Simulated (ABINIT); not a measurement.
# Cu3Pt (Pm-3m) in ABINIT: notebook

Runs on Cu3Pt. Level: PBEsol. Tasks: single point.

All numbers are computed with ABINIT 10.8.3 (patched build); they aren't measurements. Logs are shortened: lines on timing, memory, paths and dates and some standing lists are left out, and cuts for length are marked. The log counts tension as positive stress, the text compression.

**1. Starting point**

Symmetry: Pm-3m, No. 221, cubic system. Conventional cell: a = 3.710 Å, b = 3.710 Å, c = 3.710 Å, α = 90.00°, β = 90.00°, γ = 90.00°. Around Pt (site symmetry m-3m) lie 12 Cu at 2.62 Å. Cu (site symmetry 4/mmm) has 4 Pt at 2.62 Å and 8 Cu at 2.62 Å as nearest neighbours.

**2. Single point, PBEsol**

Input file run.abi:

```
pp_dirpath "./"
pseudos "Pt.upf, Cu.upf"

acell 3*1.0
rprim
     7.0108839224     0.0000000000     0.0000000000
     0.0000000000     7.0108839224     0.0000000000
     0.0000000000     0.0000000000     7.0108839224
ntypat 2
znucl 78 29
natom 4
typat 1 2 2 2
xred
     0.0000000000     0.0000000000     0.0000000000
     0.5000000000     0.5000000000     0.0000000000
     0.5000000000     0.0000000000     0.5000000000
     0.0000000000     0.5000000000     0.5000000000

ecut 46.0

kptopt 1
ngkpt 7 7 7
nshiftk 1
shiftk 0.0 0.0 0.0

ixc -116133

nband 45
occopt 3
tsmear 0.05 eV

nstep 100
tolvrs 1.0e-10

iomode 3
prtwf 0
prtden 0
prteig 0
prtebands 0
enunit 2
```

Potentials or basis: PseudoDojo NC SR PBEsol v0.4.1 standard.

The run is started by

```
$ abinit run.abi > log 2>&1
```

run.abo:

```text
.Version 10.8.3 of ABINIT
 Symmetries : space group Pm -3 m (#221); Bravais cP (primitive cubic)
================================================================================
 Values of the parameters that define the memory need of the present run
     intxc =       0    ionmov =       0      iscf =       7    lmnmax =       8
     lnmax =       8     mgfft =      45  mpssoang =       4    mqgrid =    3001
     natom =       4  nloc_mem =       1    nspden =       1   nspinor =       1
    nsppol =       1      nsym =      48    n1xccc =    2501    ntypat =       2
    occopt =       3   xclevel =       2
       mpw =        5163          nfft =       91125          nkpt =          20
================================================================================
================================================================================

--------------------------------------------------------------------------------
------------- Echo of variables that govern the present computation ------------
--------------------------------------------------------------------------------
 -outvars: echo values of preprocessed input variables --------
            acell      1.0000000000E+00  1.0000000000E+00  1.0000000000E+00 Bohr
              amu      1.95080000E+02  6.35460000E+01
             ecut      4.60000000E+01 Hartree
           enunit           2
              ixc     -116133
         kptrlatt        7    0    0      0    7    0      0    0    7
          kptrlen      4.90761875E+01
            natom           4
            nband          45
            ngfft          45      45      45
             nkpt          20
            nstep         100
             nsym          48
           ntypat           2
           occopt           3
           prtden           0
        prtebands           0
           prteig           0
            prtwf           0
            rprim      7.0108839224E+00  0.0000000000E+00  0.0000000000E+00
                       0.0000000000E+00  7.0108839224E+00  0.0000000000E+00
                       0.0000000000E+00  0.0000000000E+00  7.0108839224E+00
          spgroup         221
           tolvrs      1.00000000E-10
           tsmear      1.83746611E-03 Hartree
            typat      1  2  2  2
           xangst      0.0000000000E+00  0.0000000000E+00  0.0000000000E+00
                       1.8549999988E+00  1.8549999988E+00  0.0000000000E+00
                       1.8549999988E+00  0.0000000000E+00  1.8549999988E+00
                       0.0000000000E+00  1.8549999988E+00  1.8549999988E+00
            xcart      0.0000000000E+00  0.0000000000E+00  0.0000000000E+00
                       3.5054419612E+00  3.5054419612E+00  0.0000000000E+00
                       3.5054419612E+00  0.0000000000E+00  3.5054419612E+00
                       0.0000000000E+00  3.5054419612E+00  3.5054419612E+00
             xred      0.0000000000E+00  0.0000000000E+00  0.0000000000E+00
                       5.0000000000E-01  5.0000000000E-01  0.0000000000E+00
                       5.0000000000E-01  0.0000000000E+00  5.0000000000E-01
                       0.0000000000E+00  5.0000000000E-01  5.0000000000E-01
            znucl       78.00000   29.00000

================================================================================

 chkinp: Checking input parameters for consistency.

================================================================================
== DATASET  1 ==================================================================

--- !DatasetInfo
iteration_state: {dtset: 1, }
dimensions: {natom: 4, nkpt: 20, mband: 45, nsppol: 1, nspinor: 1, nspden: 1, mpw: 5163, }
cutoff_energies: {ecut:  46.0, pawecutdg:  -1.0, }
electrons: {nelect:   7.50000000E+01, charge:   0.00000000E+00, occopt:   3.00000000E+00, tsmear:   1.83746611E-03, }
meta: {optdriver: 0, ionmov: 0, optcell: 0, iscf: 7, paral_kgb: 0, }
...

 Real(R)+Recip(G) space primitive vectors, cartesian coordinates (Bohr,Bohr^-1):
 R(1)=  7.0108839  0.0000000  0.0000000  G(1)=  0.1426354  0.0000000  0.0000000
 R(2)=  0.0000000  7.0108839  0.0000000  G(2)=  0.0000000  0.1426354  0.0000000
 R(3)=  0.0000000  0.0000000  7.0108839  G(3)=  0.0000000  0.0000000  0.1426354
 Unit cell volume ucvol=  3.4460243E+02 bohr^3
 Angles (23,13,12)=  9.00000000E+01  9.00000000E+01  9.00000000E+01 degrees

 getcut: wavevector=  0.0000  0.0000  0.0000  ngfft=  45  45  45
         ecut(hartree)=     46.000   => boxcut(ratio)=   2.05559

--- Pseudopotential description ------------------------------------------------
- pspini: atom type   1  psp file is ./Pt.upf
12 -116133 3 -1 1358                          pspcod,pspxc,lmax,lloc,mmax
     nproj     2     2     2     2

- pspini: atom type   2  psp file is ./Cu.upf
12 -116133 2 -1 1492                          pspcod,pspxc,lmax,lloc,mmax
     nproj     2     2     2     0

   6.85833829E+03                                ecore*ucvol(ha*bohr**3)
--------------------------------------------------------------------------------

================================================================================

--- !BeginCycle
iteration_state: {dtset: 1, }
solver: {iscf: 7, nstep: 100, nline: 4, wfoptalg: 0, }
tolerances: {tolvrs: 1.00E-10, }
...

     iter   Etot(hartree)      deltaE(h)  residm     vres2
 ETOT  1  -694.81478706156    -6.948E+02 5.525E-01 8.951E+03
 ETOT  2  -690.38639609163     4.428E+00 1.356E-01 5.338E+04
 ETOT  3  -698.03989681764    -7.654E+00 7.891E-02 2.827E+03
 ETOT  4  -698.55386994198    -5.140E-01 2.119E-02 2.067E+03
 ETOT  5  -698.79659341249    -2.427E-01 2.806E-03 7.763E+02
 ETOT  6  -698.93330062665    -1.367E-01 3.889E-03 8.035E+01
 ETOT  7  -698.94567919128    -1.238E-02 9.731E-04 1.609E+01
 ETOT  8  -698.94859671762    -2.918E-03 8.716E-04 2.575E+00
 ETOT  9  -698.94908993533    -4.932E-04 4.867E-04 1.393E-02
 ETOT 10  -698.94909285405    -2.919E-06 4.263E-04 3.565E-04
 ETOT 11  -698.94909294764    -9.360E-08 1.620E-04 1.814E-04
 ETOT 12  -698.94909297992    -3.228E-08 1.250E-04 1.447E-06
 ETOT 13  -698.94909298009    -1.698E-10 9.494E-05 2.268E-07
 ETOT 14  -698.94909298013    -3.990E-11 6.863E-05 6.562E-11

 At SCF step   14       vres2   =  6.56E-11 < tolvrs=  1.00E-10 =>converged.

 Cartesian components of stress tensor (hartree/bohr^3)
  sigma(1 1)=  2.19131672E-04  sigma(3 2)=  0.00000000E+00
  sigma(2 2)=  2.19131672E-04  sigma(3 1)=  0.00000000E+00
  sigma(3 3)=  2.19131672E-04  sigma(2 1)=  0.00000000E+00

--- !ResultsGS
iteration_state: {dtset: 1, }
comment   : Summary of ground state results
lattice_vectors:
- [  7.0108839,   0.0000000,   0.0000000, ]
- [  0.0000000,   7.0108839,   0.0000000, ]
- [  0.0000000,   0.0000000,   7.0108839, ]
lattice_lengths: [   7.01088,    7.01088,    7.01088, ]
lattice_angles: [ 90.000,  90.000,  90.000, ] # degrees, (23, 13, 12)
lattice_volume:   3.4460243E+02
convergence: {deltae: -3.990E-11, res2:  6.562E-11, residm:  6.863E-05, diffor: null, }
etotal    :  -6.98949093E+02
entropy   :   0.00000000E+00
fermie    :   4.13579453E-01
cartesian_stress_tensor: # hartree/bohr^3
- [  2.19131672E-04,   0.00000000E+00,   0.00000000E+00, ]
- [  0.00000000E+00,   2.19131672E-04,   0.00000000E+00, ]
- [  0.00000000E+00,   0.00000000E+00,   2.19131672E-04, ]
pressure_GPa:  -6.4471E+00
xred      :
- [  0.0000E+00,   0.0000E+00,   0.0000E+00, Pt]
- [  5.0000E-01,   5.0000E-01,   0.0000E+00, Cu]
- [  5.0000E-01,   0.0000E+00,   5.0000E-01, Cu]
- [  0.0000E+00,   5.0000E-01,   5.0000E-01, Cu]
cartesian_forces: # hartree/bohr
- [ -0.00000000E+00,  -0.00000000E+00,  -0.00000000E+00, ]
- [ -0.00000000E+00,  -0.00000000E+00,  -0.00000000E+00, ]
- [ -0.00000000E+00,  -0.00000000E+00,  -0.00000000E+00, ]
- [ -0.00000000E+00,  -0.00000000E+00,  -0.00000000E+00, ]
force_length_stats: {min:   0.00000000E+00, max:   0.00000000E+00, mean:   0.00000000E+00, }
...

 Integrated electronic density in atomic spheres:
 ------------------------------------------------
 Atom  Sphere_radius  Integrated_density
    1        2.00000         14.50069822
    2        2.00000         17.33304831
    3        2.00000         17.33304831
    4        2.00000         17.33304831
================================================================================

 ----iterations are completed or convergence reached----

 Mean square residual over all n,k,spin=   31.314E-08; max=  68.630E-06
 reduced coordinates (array xred) for    4 atoms
       0.000000000000      0.000000000000      0.000000000000
       0.500000000000      0.500000000000      0.000000000000
       0.500000000000      0.000000000000      0.500000000000
       0.000000000000      0.500000000000      0.500000000000
 rms dE/dt=  0.0000E+00; max dE/dt=  0.0000E+00; dE/dt below (all hartree)
    1       0.000000000000      0.000000000000      0.000000000000
    2       0.000000000000      0.000000000000      0.000000000000
    3       0.000000000000      0.000000000000      0.000000000000
    4       0.000000000000      0.000000000000      0.000000000000

 cartesian coordinates (angstrom) at end:
    1      0.00000000000000     0.00000000000000     0.00000000000000
    2      1.85499999875170     1.85499999875170     0.00000000000000
    3      1.85499999875170     0.00000000000000     1.85499999875170
    4      0.00000000000000     1.85499999875170     1.85499999875170

 cartesian forces (hartree/bohr) at end:
    1     -0.00000000000000    -0.00000000000000    -0.00000000000000
    2     -0.00000000000000    -0.00000000000000    -0.00000000000000
    3     -0.00000000000000    -0.00000000000000    -0.00000000000000
    4     -0.00000000000000    -0.00000000000000    -0.00000000000000
 frms,max,avg= 0.0000000E+00 0.0000000E+00   0.000E+00  0.000E+00  0.000E+00 h/b

 cartesian forces (eV/Angstrom) at end:
    1     -0.00000000000000    -0.00000000000000    -0.00000000000000
    2     -0.00000000000000    -0.00000000000000    -0.00000000000000
    3     -0.00000000000000    -0.00000000000000    -0.00000000000000
    4     -0.00000000000000    -0.00000000000000    -0.00000000000000
 frms,max,avg= 0.0000000E+00 0.0000000E+00   0.000E+00  0.000E+00  0.000E+00 e/A
 length scales=  1.000000000000  1.000000000000  1.000000000000 bohr
              =  0.529177210544  0.529177210544  0.529177210544 angstroms
 Fermi (or HOMO) energy (hartree) =   0.41358   Average Vxc (hartree)=  -0.50894
 Eigenvalues (hartree) for nkpt=  20  k points:
 kpt#   1, nband= 45, wtk=  0.00292, kpt=  0.0000  0.0000  0.0000 (reduced coord)
  -3.69759   -3.69723   -3.69723   -3.19083   -2.13880   -2.13880   -2.13880   -2.13761
  -2.13761   -2.13761   -2.13679   -2.13679   -2.13679   -1.50444   -1.50444   -1.50444
   0.07093    0.21322    0.21322    0.24536    0.24536    0.24536    0.25385    0.31596
   0.31596    0.31596    0.34960    0.34960    0.36653    0.37139    0.37139    0.37139
   0.39036    0.39036    0.41002    0.41002    0.41002    0.47815    0.47815    0.47815
   0.67421    0.73553    0.73553    0.83658    0.83658
      occupation numbers for kpt#   1
   2.00000    2.00000    2.00000    2.00000    2.00000    2.00000    2.00000    2.00000
   2.00000    2.00000    2.00000    2.00000    2.00000    2.00000    2.00000    2.00000
   2.00000    2.00000    2.00000    2.00000    2.00000    2.00000    2.00000    2.00000
   2.00000    2.00000    2.00000    2.00000    2.00000    2.00000    2.00000    2.00000
   1.99999    1.99999    1.74758    1.74758    1.74758    0.00000    0.00000    0.00000
   0.00000    0.00000    0.00000    0.00000    0.00000
 prteigrs : prtvol=0 or 1, do not print more k-points.

 Fermi (or HOMO) energy (eV) =  11.25407   Average Vxc (eV)= -13.84899
 Eigenvalues (   eV  ) for nkpt=  20  k points:
 kpt#   1, nband= 45, wtk=  0.00292, kpt=  0.0000  0.0000  0.0000 (reduced coord)
-100.61652 -100.60678 -100.60678  -86.82704  -58.19970  -58.19970  -58.19970  -58.16736
 -58.16736  -58.16736  -58.14502  -58.14502  -58.14502  -40.93795  -40.93795  -40.93795
   1.93004    5.80210    5.80210    6.67658    6.67658    6.67658    6.90749    8.59761
   8.59761    8.59761    9.51311    9.51311    9.97373   10.10601   10.10601   10.10601
  10.62211   10.62211   11.15733   11.15733   11.15733   13.01101   13.01101   13.01101
  18.34607   20.01479   20.01479   22.76442   22.76442
 prteigrs : prtvol=0 or 1, do not print more k-points.

--- !EnergyTerms
iteration_state     : {dtset: 1, }
comment             : Components of total free energy in Hartree
kinetic             :  2.98234958095859E+02
hartree             :  1.92289758745426E+02
xc                  : -9.29774342265436E+01
Ewald energy        : -4.59938678565073E+02
psp_core            :  1.99021764849642E+01
local_psp           : -5.64008467987597E+02
non_local_psp       : -9.24507402798618E+01
internal            : -6.98948427732826E+02
'-kT*entropy'       : -6.65247305896565E-04
total_energy        : -6.98949092980132E+02
total_energy_eV     : -1.90193737353604E+04
band_energy         : -6.26552310345827E+01
...

 Cartesian components of stress tensor (hartree/bohr^3)
  sigma(1 1)=  2.19131672E-04  sigma(3 2)=  0.00000000E+00
  sigma(2 2)=  2.19131672E-04  sigma(3 1)=  0.00000000E+00
  sigma(3 3)=  2.19131672E-04  sigma(2 1)=  0.00000000E+00

-Cartesian components of stress tensor (GPa)         [Pressure= -6.4471E+00 GPa]
- sigma(1 1)=  6.44707636E+00  sigma(3 2)=  0.00000000E+00
- sigma(2 2)=  6.44707636E+00  sigma(3 1)=  0.00000000E+00
- sigma(3 3)=  6.44707636E+00  sigma(2 1)=  0.00000000E+00

== END DATASET(S) ==============================================================
================================================================================

 -outvars: echo values of variables after computation  --------
            acell      1.0000000000E+00  1.0000000000E+00  1.0000000000E+00 Bohr
           etotal     -6.9894909298E+02
            fcart     -0.0000000000E+00 -0.0000000000E+00 -0.0000000000E+00
                      -0.0000000000E+00 -0.0000000000E+00 -0.0000000000E+00
                      -0.0000000000E+00 -0.0000000000E+00 -0.0000000000E+00
                      -0.0000000000E+00 -0.0000000000E+00 -0.0000000000E+00
            rprim      7.0108839224E+00  0.0000000000E+00  0.0000000000E+00
                       0.0000000000E+00  7.0108839224E+00  0.0000000000E+00
                       0.0000000000E+00  0.0000000000E+00  7.0108839224E+00
           strten      2.1913167164E-04  2.1913167164E-04  2.1913167164E-04
                       0.0000000000E+00  0.0000000000E+00  0.0000000000E+00
           xangst      0.0000000000E+00  0.0000000000E+00  0.0000000000E+00
                       1.8549999988E+00  1.8549999988E+00  0.0000000000E+00
                       1.8549999988E+00  0.0000000000E+00  1.8549999988E+00
                       0.0000000000E+00  1.8549999988E+00  1.8549999988E+00
             xred      0.0000000000E+00  0.0000000000E+00  0.0000000000E+00
                       5.0000000000E-01  5.0000000000E-01  0.0000000000E+00
                       5.0000000000E-01  0.0000000000E+00  5.0000000000E-01
                       0.0000000000E+00  5.0000000000E-01  5.0000000000E-01
 Calculation completed.
```

Wall time 3 min (1 thread of Intel Xeon 6975P-C (Granite Rapids), shared host); peak memory 0.15 GiB.

Results:

* Free energy: -19019.3737 eV
* Pressure: -6.4 GPa
* Band gap on the k mesh: none (metal or under the smearing width)
* Valence electrons inside the program's atomic spheres: Pt 14.50; Cu 17.33

Spin-orbit coupling is left out, which matters for the levels of Pt.

**3. Single point, PBEsol**

run.abi: that of step 2 with these lines changed.

```diff
@@ -18,3 +18,3 @@
 
-ecut 46.0
+ecut 52.0
```

Potentials or basis: PseudoDojo NC SR PBEsol v0.4 stringent.

The run is started by

```
$ abinit run.abi > log 2>&1
```

It took 4.1 min on 1 thread of Intel Xeon 6975P-C (Granite Rapids), shared host; peak memory 0.17 GiB.

The run converged. Its results:

| Quantity | Value |
| --- | --- |
| Free energy | -19318.2709 eV |
| Pressure | -6.4 GPa |
| Band gap on the k mesh | none (metal or under the smearing width) |
| Valence electrons inside the program's atomic spheres | Pt 14.53; Cu 17.35 |

Levels at points of the mesh, in eV from the Fermi level:
```
           k point  band 34  band 35  band 36  band 37  band 38  band 39  band 40  band 41
(0.00, 0.00, 0.00)    -0.64    -0.10    -0.10    -0.10     1.77     1.77     1.77     7.09
```

Spin-orbit coupling is left out, which matters for the levels of Pt.

**4. Single point, PBEsol**

run.abi: that of step 3 with these lines changed.

```diff
@@ -1,3 +1,3 @@
 pp_dirpath "./"
-pseudos "Pt.upf, Cu.upf"
+pseudos "Pt.GGA_PBE-JTH.xml, Cu.GGA_PBE-JTH.xml"
 
@@ -18,3 +18,5 @@
 
-ecut 52.0
+ecut 26.0
+pawecutdg 48.0
+pawxcdev 0
 
@@ -27,3 +29,3 @@
 
-nband 45
+nband 41
 occopt 3
@@ -32,3 +34,3 @@
 nstep 100
-tolvrs 1.0e-10
+tolvrs 1.0e-9
```

Potentials or basis: JTH PAW PBE v2.0.

The run is started by

```
$ abinit run.abi > log 2>&1
```

Wall time 2.5 min (1 thread of Intel Xeon 6975P-C (Granite Rapids), shared host); peak memory 0.16 GiB.

Results (log left out):

- Free energy: -16888.5559 eV
- Pressure: -5.6 GPa
- Band gap on the k mesh: none (metal or under the smearing width)
- Valence electrons inside the program's atomic spheres: Pt 8.65; Cu 17.35

Levels at points of the mesh, in eV from the Fermi level:
| k point | band 31 | band 32 | band 33 | band 34 | band 35 | band 36 |
| --- | --- | --- | --- | --- | --- | --- |
| (0.00, 0.00, 0.00) | -0.11 | -0.11 | -0.11 | 1.81 | 1.81 | 1.81 |

Caveat: the PAW data sets were made with another functional, which shifts forces and pressure a little. Spin-orbit coupling is left out, which matters for the levels of Pt.

**5. Summary**

```csv
potentials or basis,cutoff (eV),fine-grid cutoff,gap on the mesh (eV),pressure (GPa)
PseudoDojo NC SR PBEsol v0.4.1 standard,1252,-,none,-6.4
PseudoDojo NC SR PBEsol v0.4 stringent,1415,-,none,-6.4
JTH PAW PBE v2.0,707,1306.15 eV,none,-5.6
```

Alike in all rows: task single point; level PBEsol; no spin polarisation; cell as given; k mesh 7 × 7 × 7; smearing fermi-dirac 0.05 eV.

Caveats: the PAW data sets were made with another functional, which shifts forces and pressure a little (some runs).

Total energies depend on the potentials used, so only differences within one code and one set of settings carry meaning.
